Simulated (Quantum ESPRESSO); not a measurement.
Runs of Quantum ESPRESSO 7.5 on CsI. The structure is cubic, space group Pm-3m (No. 221). The conventional cell has a = 4.567 Å, b = 4.567 Å, c = 4.567 Å, α = 90.00°, β = 90.00°, γ = 90.00°. Cs (site symmetry m-3m) has 8 I at 3.95 Å as nearest neighbours. Around I (site symmetry m-3m) lie 8 Cs at 3.95 Å. 

| cell | gap on the mesh (eV) | pressure (GPa) |
| --- | --- | --- |
| relaxed to 10 GPa | 2.99 | 10.0 |
| relaxed to 0.3 kbar | 3.86 | 0.0 |
| relaxed to 30 GPa | (a) | 30.0 |
| relaxed to 2 GPa | 3.76 | 2.0 |
| relaxed to 5 GPa | 3.45 | 5.0 |
| relaxed to 20 GPa | (b) | 20.0 |

Alike in all rows: task relaxation of cell and atoms; level PBEsol; potentials or basis SSSP 1.3 efficiency PBE; no spin polarisation; k mesh 6 × 6 × 6; cutoff (eV) 857; smearing fermi-dirac 0.05 eV.

Problem. Estimate the missing entries.

Solution. (a) 1.64; (b) 2.25.

Caveats: the potentials were made for another functional, which shifts forces and pressure; spin-orbit coupling is left out, which moves the levels of the heavy elements.

A k mesh can miss the band edges, and the runs leave out spin-orbit coupling on Cs, I.

Timing: 6 timed runs behind this (PBEsol cell relaxation; inputs of 2 atoms) took 4.3 to 5 min of wall time each (median 4.8 min), on one thread of Arm Neoverse V1. Launch command: `OMP_NUM_THREADS=1 pw.x -in pw.in > pw.out`. The hosts were shared with other jobs.
